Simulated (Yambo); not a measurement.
Here is a Yambo 5.3.0 calculation.

File optics1.in:

```
optics
chi
Chimod= "HARTREE"
% BndsRnXd
 1 | 40 |
%
NGsBlkXd= 1 Ry
% LongDrXd
 0 | 1 | 0 |
%
% QpntsRXd
 1 | 1 |
%
% EnRngeXd
 0 | 15 | eV
%
% DmRngeXd
 0.1 | 0.1 | eV
%
ETStpsXd= 150
```

Contents of scf.in:

```
&CONTROL
  calculation = 'scf'
  prefix = 'pwscf'
  outdir = './tmp'
  pseudo_dir = './pseudo'
/
&SYSTEM
  ibrav = 0
  A = 4.02918278
  nat = 5
  ntyp = 3
  ecutwfc = 59
  nbnd = 28
  occupations = 'smearing'
  smearing = 'fd'
  degauss = 0.00367493
  force_symmorphic = .true.
/
&ELECTRONS
  conv_thr = 1d-09
  electron_maxstep = 120
  mixing_beta = 0.5
/
ATOMIC_SPECIES
Nb    92.9064 Nb.upf
K     39.0983 K.upf
O     15.9990 O.upf
CELL_PARAMETERS alat
   1.0000000000    0.0000000000    0.0000000000
   0.0000000000    1.0000000000    0.0000000000
   0.0000000000    0.0000000000    1.0000000000
ATOMIC_POSITIONS alat
Nb     0.5000000000    0.5000000000    0.5000000000
K      0.0000000000    0.0000000000    0.0000000000
O      0.5000000000    0.5000000000    0.0000000000
O      0.5000000000    0.0000000000    0.5000000000
O      0.0000000000    0.5000000000    0.5000000000
K_POINTS automatic
6 6 6 0 0 0
```

nscf.in

```
&CONTROL
  calculation = 'nscf'
  prefix = 'pwscf'
  outdir = './tmp'
  pseudo_dir = './pseudo'
/
&SYSTEM
  ibrav = 0
  A = 4.02918278
  nat = 5
  ntyp = 3
  ecutwfc = 59
  nbnd = 40
  occupations = 'fixed'
  force_symmorphic = .true.
/
&ELECTRONS
  conv_thr = 1d-08
  diago_full_acc = .true.
  diago_thr_init = 1d-06
/
ATOMIC_SPECIES
Nb    92.9064 Nb.upf
K     39.0983 K.upf
O     15.9990 O.upf
CELL_PARAMETERS alat
   1.0000000000    0.0000000000    0.0000000000
   0.0000000000    1.0000000000    0.0000000000
   0.0000000000    0.0000000000    1.0000000000
ATOMIC_POSITIONS alat
Nb     0.5000000000    0.5000000000    0.5000000000
K      0.0000000000    0.0000000000    0.0000000000
O      0.5000000000    0.5000000000    0.0000000000
O      0.5000000000    0.0000000000    0.5000000000
O      0.0000000000    0.5000000000    0.5000000000
K_POINTS automatic
6 6 6 0 0 0
```

Potentials or basis: PseudoDojo 0.4.1 SR PBEsol standard.

Launch:

```bash
$ OMP_NUM_THREADS=1 pw.x -in scf.in > scf.out
$ OMP_NUM_THREADS=1 pw.x -in nscf.in > nscf.out
$ cd tmp/pwscf.save; p2y; mv SAVE ../..; cd ../..
$ OMP_NUM_THREADS=1 yambo
$ OMP_NUM_THREADS=1 yambo -F optics1.in -J optics1 -C optics1_out
```

Predict the electronic dielectric constant along the field.

6.70.

What does it give for the electronic dielectric constant along the field, independent particles?

6.73.

What does it give for the band gap on the k mesh, mean-field level?

1.46 eV, indirect (least direct gap 2.13 eV).

Dielectric function (along the field direction of the input):
```tsv
energy (eV)	real part	imaginary part
0.30	6.74	0.13
0.60	6.84	0.14
1.01	7.11	0.17
1.41	7.64	0.25
1.71	8.40	0.42
2.11	10.78	2.64
2.52	4.42	4.58
2.92	8.01	2.14
3.22	10.79	2.61
3.62	3.33	13.12
4.03	0.81	3.43
4.43	7.61	4.99
4.73	3.23	11.95
5.13	-1.66	6.89
5.54	0.17	2.72
5.94	1.99	3.61
6.24	0.69	1.44
6.64	4.24	2.81
7.05	0.62	6.55
7.45	2.26	2.56
7.75	2.05	4.76
8.15	-0.07	2.94
8.56	1.97	2.46
8.96	1.48	2.57
9.26	1.90	2.16
9.66	1.86	5.28
10.07	-0.56	4.07
10.47	0.01	2.47
10.77	-0.67	2.27
11.17	-0.07	1.74
11.58	0.42	1.72
11.98	0.26	1.48
12.28	0.70	1.58
12.68	0.69	1.41
13.09	0.93	2.03
13.49	0.53	1.61
13.79	0.68	1.94
14.19	0.08	1.17
14.60	0.47	0.80
15.00	0.97	0.96
```

Caveat: spectra need much finer meshes, so this one isn't converged; these spectra lack excitons. A k mesh can miss the band edges.

Timing: the Yambo run behind this (5 atoms in its input) needed 4.8 s (wall time) on one thread of Arm Neoverse V2. The host was shared with other jobs. The ground-state run before it isn't counted.
